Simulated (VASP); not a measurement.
Write the native input for VASP 6.6.1 that does the following.

| Item | Value |
| --- | --- |
| Task | Born charges and dielectric tensor |
| Functional | PBEsol |
| Potentials or basis | VASP PAW PBE potentials, release 64 (Zn, O) |
| Cutoff | 520 eV |
| k mesh | 10 × 10 × 10 |
| Occupations | gaussian, width 0.02 eV |
| Spin | no spin polarisation |
| Further INCAR settings | ALGO = Fast; EDIFF = 1e-08; IBRION = 8 |

The structure of ZnO lies in POSCAR:

```
ZnO
1.0
   -0.0779554800      2.1600576500      2.1802640100
    2.1597757900     -0.1103616900      2.2126702200
    2.1237086700      2.1563967300     -0.0742945600
Zn O
1 1
Direct
    0.9845877400      0.0168589400      0.9781076000
    0.5154122600      0.4831410600      0.5218924000
```

The cell comes from a database or a generator and needn't be the stable form of this composition.

The cell isn't the ideal one: all atoms moved at random, sigma 0.1 Å a component, cell strained at random, sigma 0.03.

One way to write it, as run:

INCAR

```
  ALGO = Fast
  EDIFF = 1E-8
  ENCUT = 520
  GGA = PS
  IBRION = 8
  ISIF = 2
  ISMEAR = 0
  LASPH = True
  LCHARG = False
  LEPSILON = True
  LREAL = False
  LWAVE = False
  NELM = 60
  PREC = Accurate
  SIGMA = 0.02
```

KPOINTS

```
k-points
0
Gamma
  10 10 10
```

Potentials or basis: VASP PAW PBE potentials, release 64 (Zn, O).

Launch:

```console
$ cat potpaw_PBE.64/Zn/POTCAR potpaw_PBE.64/O/POTCAR > POTCAR
$ mpirun -np 1 vasp_std > vasp.out
```

Results of the run:

| Item | Value |
| --- | --- |
| Band gap on the k mesh | 0.33 eV, indirect (least direct gap 1.06 eV) |
| Electronic dielectric tensor (diagonal) | 6.38, 6.43, 6.42 |
| Born charges (mean of the diagonal) | Zn +2.44; O -2.44 e |
| Highest phonon frequency at Γ, LO-TO splitting left out | 243 cm⁻¹ |
| Most unstable mode | 45i cm⁻¹ |

Caveat: the gap is small at this level, which inflates the dielectric constant; some modes are imaginary.

Run time: 51 min on 1 thread of AMD EPYC 7R43 64-Core Processor (Zen 3), with other jobs on the host, peak memory 0.51 GiB.
